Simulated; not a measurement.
Input of a run:

input.yaml

```yaml
crystal:
  lattice:
    - [3.35, 0.0, 0.0]
    - [-1.675, 2.9011851027, 0.0]
    - [0.0, 0.0, 5.86]
  atoms:
    - { symbol: Ta, position: [0.002455, 0.000573, -0.001231] }
    - { symbol: S, position: [0.661973, 0.33392, 0.750481] }
    - { symbol: S, position: [0.334756, 0.664649, 0.248937] }
kpoints:
  mp_grid: { grid: [9, 9, 5] }
scf:
  occupations: { method: fermi_dirac, width: 0.025 }
  lower_state_search: "off"
hamiltonian:
  xc: pbe
  dispersion: d3bjatm
  pseudopotentials:
    kind: all_electron
    lapw: { basis_error: 0.001, small_component_spin: dirac_moment }
magnetization:
  spin_polarized: true
  initial_magnetization: 0.0
  spin_locking: { lock_magnetization: hard }
output:
  forces: true
  stress: true
  eigenvalues: true
  dos: { projected: false, de: 0.2, e_range: [-14, 6] }
```

Potentials or basis: all-electron LAPW, Dirac moment of small components.

Launch:

```console
$ dft run input.yaml --threads 2 --pin off --max-ram 6144MiB --backend cpu --events-out ev --progress --plain --runs-dir out
```

Task: What does it give for the largest force?

Result: 1.423 eV/Å.

Forces in eV/Å, atoms in the order of the input:
```
Ta  -0.136 -0.047  0.145
S    0.185 -0.009 -1.410
S   -0.050  0.056  1.265
```

Caveat: the total moment is fixed, so each spin has its own Fermi level. The run has no spin-orbit coupling, so splittings on Ta are missing.

Cost: the run behind this (3 atoms in its input) took 1.9 min (wall time) on 2 threads of Intel Xeon Platinum 8488C (Sapphire Rapids), with a peak memory of 1.5 GiB. The host was shared, and the program was a development build.
